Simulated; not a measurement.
# NbRh (P4/mmm): notebook

One crystal, NbRh, is run at these levels: PBEsol; tasks: band structure.

All numbers are computed with an electronic-structure code; they aren't measurements. Logs are shortened: lines on timing, memory, paths and dates and some standing lists are left out, and cuts for length are marked.

## 1. The structure

It takes space group P4/mmm (No. 123, tetragonal). Conventional cell: a = 2.842 Å, b = 2.842 Å, c = 3.809 Å, α = 90.00°, β = 90.00°, γ = 90.00°. Rh (site symmetry 4/mmm) has 8 Nb at 2.77 Å and 4 Rh at 2.84 Å as nearest neighbours. Nb (site symmetry 4/mmm) is surrounded by 8 Rh at 2.77 Å and 4 Nb at 2.84 Å.

## 2. Band structure, PBEsol

input.yaml reads:

```yaml
crystal:
  lattice:
    - [2.842, 0.0, 0.0]
    - [0.0, 2.842, 0.0]
    - [0.0, 0.0, 3.809]
  atoms:
    - { symbol: Rh, position: [0.5, 0.5, 0.5] }
    - { symbol: Nb, position: [0.0, 0.0, 0.0] }
kpoints:
  mp_grid: { grid: [9, 9, 7] }
  band_path:
    path:
      - [0.0, 0.0, 0.0]
      - [0.0, 0.5, 0.0]
      - [0.5, 0.5, 0.0]
      - [0.0, 0.0, 0.0]
      - [0.0, 0.0, 0.5]
      - [0.0, 0.5, 0.5]
      - [0.5, 0.5, 0.5]
      - [0.0, 0.0, 0.5]
    npoints: 12
scf:
  occupations: { method: fermi_dirac, width: 0.05 }
hamiltonian:
  xc: pbesol
  pseudopotentials: { kind: all_electron, lapw: { basis_error: 0.001 } }
output:
  forces: true
  stress: true
  eigenvalues: true
```

Potentials or basis: all-electron LAPW, scalar-relativistic.

Command:

```bash
$ dft run input.yaml --threads 1 --pin off --max-ram 3072MiB --backend cpu --events-out ev --progress --plain --runs-dir out
```

Log:

```text
Warning: RAYON_NUM_THREADS=1 ignored (pool sized by the plan → 1); use --threads N
LAPW: plane waves up to 8.052 Å⁻¹, error target 1.0e-3 eV per atom; small_component_spin mean_spin; Nb in spheres of 1.353 Å, 29 of its electrons in bands, Dirac shells []; Rh in spheres of 1.415 Å, 27 of its electrons in bands, Dirac shells [] (how accurate: hamiltonian.pseudopotentials.lapw.basis_error, Limitations)
Engine: dft, aarch64-unknown-linux-gnu
Pseudopotentials: kind: all_electron
Pseudopotential: Rh, LAPW, valence charge 27, lapw/all_electron/scalar/gaussian/Rh, Koelling and Harmon's equation, gaussian nucleus
Pseudopotential: Nb, LAPW, valence charge 29, lapw/all_electron/scalar/gaussian/Nb, Koelling and Harmon's equation, gaussian nucleus
Functional definition: PBEsol
  exchange = pbesol_x
  correlation = pbesol_c
Crystal: 2 atoms, lattice volume = 30.765 Å³
Basis set: ecut = 247.02172853885895 eV, 269 PW (Γ), exchange–correlation at level 2
Bands: 34, of which v1, the nominal top of the filled ones, is band 28 counted from 1 (27 counted from 0)
Symmetry: 16 space group operations
Space group: P4/mmm (ITA 123), of the structure as read, at distance tolerance 3.1e-5 Å
k-points: 60 of 567
Non-local potential: Rh, projectors of the file, none
Non-local potential: Nb, projectors of the file, none
Initial density: superposition of atomic densities (chi_scale 0.1, normalization cell, long waves kept (reshape's long-wave potential 0.00 eV rms))
Initial wavefunctions: plane waves of lowest kinetic energy (no species holds an atomic orbital)
Functional: x = pbesol(κ = 0.804, μ = 0.12345679012345678), c = pbesol(β = 0.046)
iter 1 solved again at ethr=1.01e-3 eV; its pass at ethr=1.00e-1 eV (dr2=5.65e-1 eV) is discarded
SCF iter   1: F=—  HF=-234014.019391 eV  |F-HF|=—  |Δ(HF+E_count)|=         —  Δρ=4.58e-2  dr2=5.66e-1  ethr=1.01e-3  ⟨swp⟩=2.2  Hψ=12684  notcnv=0
preconditioner: auto → Kerker (q_TF=auto, 3.015 Å⁻¹)  [metal: Δε(μ)=0.003 eV  Ē_g=7.767 eV  σ=0.050 eV  W_gap=0.01  n_scr=14 (ndim 8)  ℏωp=25.0 eV  f_vac=0.000  D(μ)=1.80/eV (n_scr^D=18)]
SCF iter   2: F=—  HF=-234013.312044 eV  |F-HF|=—  |Δ(HF+E_count)|=   7.07e-1  Δρ=4.61e-2  dr2=1.37e0  ethr=1.01e-3  ⟨swp⟩=2.2  Hψ=6073  notcnv=0
SCF iter   3: F=—  HF=-234013.120467 eV  |F-HF|=—  |Δ(HF+E_count)|=   1.92e-1  Δρ=2.28e-2  dr2=2.27e-1  ethr=1.01e-3  ⟨swp⟩=2.0  Hψ=5644  notcnv=0
SCF iter   4: F=—  HF=-234012.943732 eV  |F-HF|=—  |Δ(HF+E_count)|=   1.77e-1  Δρ=1.22e-2  dr2=6.09e-2  ethr=4.06e-4  ⟨swp⟩=2.0  Hψ=6045  notcnv=0
iter 5 solved again at ethr=7.88e-6 eV; its pass at ethr=1.09e-4 eV (dr2=4.42e-3 eV) is discarded
SCF iter   5: F=—  HF=-234012.935009 eV  |F-HF|=—  |Δ(HF+E_count)|=         —  Δρ=3.64e-3  dr2=4.41e-3  ethr=7.88e-6  ⟨swp⟩=2.0  Hψ=9990  notcnv=0
the basis was enlarged: its passes take 1.1 MiB over the memory plan, 1 of 1 planned eigensolver slots
SCF iter   6: F=—  HF=-234012.934307 eV  |F-HF|=—  |Δ(HF+E_count)|=   7.02e-4  Δρ=1.17e-3  dr2=3.85e-4  ethr=7.88e-6  ⟨swp⟩=2.0  Hψ=6018  notcnv=0
SCF iter   7: F=—  HF=-234012.934318 eV  |F-HF|=—  |Δ(HF+E_count)|=   1.02e-5  Δρ=5.81e-4  dr2=2.36e-4  ethr=6.88e-7  ⟨swp⟩=2.0  Hψ=6018  notcnv=0
SCF iter   8: F=—  HF=-234012.934299 eV  |F-HF|=—  |Δ(HF+E_count)|=   1.88e-5  Δρ=3.38e-4  dr2=8.94e-5  ethr=4.21e-7  ⟨swp⟩=2.0  Hψ=6018  notcnv=0
SCF iter   9: F=—  HF=-234012.934280 eV  |F-HF|=—  |Δ(HF+E_count)|=   1.92e-5  Δρ=4.52e-5  dr2=1.16e-6  ethr=1.60e-7  ⟨swp⟩=2.0  Hψ=6018  notcnv=0
SCF iter  10: F=—  HF=-234012.934279 eV  |F-HF|=—  |Δ(HF+E_count)|=   1.81e-7  Δρ=2.11e-5  dr2=2.98e-7  ethr=2.07e-9  ⟨swp⟩=2.0  Hψ=6018  notcnv=0
SCF iter  11: F=-234012.934279 eV  HF=-234012.934279 eV  |F-HF|=1.02e-8  |Δ(HF+E_count)|=   8.09e-8  Δρ=4.40e-6  dr2=5.82e-9  ethr=5.33e-10  ⟨swp⟩=2.0  Hψ=6019  notcnv=0
SCF 1 converged in 11 iterations: F = -234012.934279 eV  dr2 = 5.82e-9
NSCF: frozen V_eff on 85 k-points
SCF converged after 11 iterations
Free energy (F): -234012.934279 eV
Harris-Foulkes:  -234012.934279 eV  (|F-HF|=1.02e-8)
Internal energy: -234012.922007 eV  (E = F + TS)
E sigma→0 (E₀):  -234012.928143 eV
Entropy (-TS):   -0.012272 eV (-6.136 meV/atom)
Fermi energy:    22.748884 eV
--- Per-component energies (eV) ---
  E_band       = -6441.873742
  E_kinetic    = 243015.571381
  E_xc         = -6898.581895
  E_electrostatic = -470129.911494  (all electrons and nuclei)
  E_smearing   = -0.012272  (= −TS)
  E_closure    = 0.000000  (closes the sum)
  E_atoms      = -233993.032354  (free atoms, spherical and without spin; not in F)
  Σ components = -234012.934279   (vs F -234012.934279, Δ=0.00e0)
  Basis errors (estimates in eV, not in F): energy 2.2e-4 per atom: plane waves 1.7e-4 (8.9e-5 summed), levels above the bands 9.5e-93, relativity 1.6e-8, radial functions 4.3e-5, core shells 6.1e-7; eigenvalues (radial functions only) 2.6e-6; not estimated: angular momenta, meshes, grids; target (lapw.basis_error) 1.0e-3; muffin-tin radii Nb 1.353 Å, Rh 1.415 Å
--- Forces (eV/Å), atoms counted from 1 ---
  atom   1  Rh     0.00000000     0.00000000     0.00000000
  atom   2  Nb     0.00000000     0.00000000     0.00000000
  max |Σ_I F_I| component: 1.82e-30 eV/Å
--- Stress (GPa, compression-positive) ---
       -2.197393       0.000000       0.000000
        0.000000      -2.197393       0.000000
        0.000000       0.000000       1.297279
  P = ⅓ Tr σ = -1.0325 GPa (-10.325 kbar)
--- Band table (eV; the first three rows and the last of 60) ---
  k-point 0: bands = ["-319.9935", "-319.9879", "-319.9879", "-273.8889", "-273.8621", "-273.8621", "-273.8545", "-273.8092", "-169.8584", "-169.8562", "-169.8489", "-169.8489", "-169.8348", "-55.6365", "-31.9723", "-23.6090", "-23.4188", "-23.4188", "-8.0760", "-7.5457", "-7.5457", "15.6332", "17.2382", "17.7221", "20.4952", "20.4952", "21.8302", "22.0710", "23.9765", "26.9551", "26.9551", "27.1846", "27.2135", "34.7015"]
  k-point 1: bands = ["-319.9935", "-319.9879", "-319.9879", "-273.8889", "-273.8621", "-273.8621", "-273.8545", "-273.8092", "-169.8584", "-169.8562", "-169.8489", "-169.8489", "-169.8348", "-55.6365", "-31.9732", "-23.6066", "-23.4185", "-23.4185", "-8.0955", "-7.5471", "-7.5471", "15.9333", "17.4156", "17.8421", "20.6038", "20.6038", "21.5859", "22.1014", "23.6482", "26.4789", "26.4789", "26.4909", "27.1156", "35.5113"]
  k-point 2: bands = ["-319.9935", "-319.9879", "-319.9879", "-273.8889", "-273.8621", "-273.8621", "-273.8545", "-273.8092", "-169.8584", "-169.8562", "-169.8489", "-169.8489", "-169.8348", "-55.6363", "-31.9753", "-23.6012", "-23.4179", "-23.4179", "-8.1389", "-7.5501", "-7.5501", "16.7528", "17.8668", "18.1718", "20.8886", "20.8886", "20.9928", "22.1723", "22.6877", "25.1308", "25.5284", "25.5284", "26.9594", "37.4480"]
  k-point 59: bands = ["-319.9935", "-319.9879", "-319.9879", "-273.8889", "-273.8621", "-273.8621", "-273.8545", "-273.8092", "-169.8584", "-169.8561", "-169.8489", "-169.8489", "-169.8347", "-55.5999", "-31.7495", "-23.6160", "-23.6154", "-23.5653", "-8.3912", "-8.3905", "-7.9374", "18.6302", "19.0317", "19.3737", "19.4878", "20.9171", "21.0163", "21.7524", "23.3530", "25.5614", "28.2409", "31.2402", "31.8826", "33.0153"]
```

It took 24 s on 1 thread of Arm Neoverse V2, shared host; peak memory 0.38 GiB.

What came out:

```
Free energy             : -234012.9343 eV
Pressure                : -1.0 GPa
Band gap along the path : none (metal or under the smearing width)
```

Levels at the corners of the path, in eV from the Fermi level:
```tsv
point	band 25	band 26	band 27	band 28	band 29	band 30	band 31	band 32
Γ	-2.25	-2.25	-0.92	-0.68	1.23	4.21	4.21	4.44
X	-2.98	-1.80	-1.59	-1.45	-1.29	1.26	2.59	2.84
M	-4.92	0.55	1.42	3.36	3.36	3.74	3.74	3.90
Γ	-2.25	-2.25	-0.92	-0.68	1.23	4.21	4.21	4.44
Z	-2.45	-1.52	-1.52	-1.47	-0.51	1.31	1.94	1.94
R	-2.39	-2.38	-0.39	1.03	1.06	1.62	3.23	4.19
A	-3.17	-1.93	-1.93	-1.29	0.56	2.76	6.09	8.61
Z	-2.45	-1.52	-1.52	-1.47	-0.51	1.31	1.94	1.94
```

## 3. Band structure, PBEsol

Edit input.yaml of step 2 so:

```diff
@@ -25,3 +25,6 @@
   xc: pbesol
-  pseudopotentials: { kind: all_electron, lapw: { basis_error: 0.001 } }
+  pseudopotentials:
+    kind: all_electron
+    lapw: { basis_error: 0.001 }
+    relativity: none
 output:
```

Potentials or basis: all-electron LAPW, non-relativistic.

Command:

```bash
$ dft run input.yaml --threads 1 --pin off --max-ram 3072MiB --backend cpu --events-out ev --progress --plain --runs-dir out
```

Run time: 23 s. Hardware: 1 thread of Arm Neoverse V2, shared host; peak memory 0.38 GiB.

The run converged. Its results:

* Free energy: -229638.0770 eV
* Pressure: 3.8 GPa
* Band gap along the path: none (metal or under the smearing width)

Stress tensor (GPa, compression positive):
```
2.39 0.00 0.00
0.00 2.39 0.00
0.00 0.00 6.59
```

Levels at the corners of the path, in eV from the Fermi level:
| point | band 24 | band 25 | band 26 | band 27 | band 28 | band 29 | band 30 | band 31 | band 32 | band 33 |
| --- | --- | --- | --- | --- | --- | --- | --- | --- | --- | --- |
| Γ | -5.06 | -2.35 | -2.35 | -1.03 | -0.79 | 1.08 | 3.98 | 3.98 | 4.20 | 4.89 |
| X | -2.94 | -2.58 | -1.88 | -1.59 | -1.50 | -1.40 | 1.12 | 2.66 | 2.88 | 7.21 |
| M | -4.97 | -4.97 | 0.41 | 1.28 | 3.53 | 3.53 | 3.70 | 3.78 | 3.78 | 5.81 |
| Γ | -5.06 | -2.35 | -2.35 | -1.03 | -0.79 | 1.08 | 3.98 | 3.98 | 4.20 | 4.89 |
| Z | -3.85 | -2.53 | -1.61 | -1.61 | -1.17 | -0.62 | 1.40 | 1.82 | 1.82 | 3.84 |
| R | -2.61 | -2.48 | -2.47 | -0.51 | 0.94 | 1.45 | 1.99 | 3.03 | 3.97 | 4.12 |
| A | -3.19 | -3.19 | -1.89 | -1.89 | -1.36 | 0.42 | 2.67 | 5.83 | 9.67 | 10.58 |
| Z | -3.85 | -2.53 | -1.61 | -1.61 | -1.17 | -0.62 | 1.40 | 1.82 | 1.82 | 3.84 |

Caveat: relativity is left out, which matters for the heavier elements.

(Continued in part 2 of 2.)
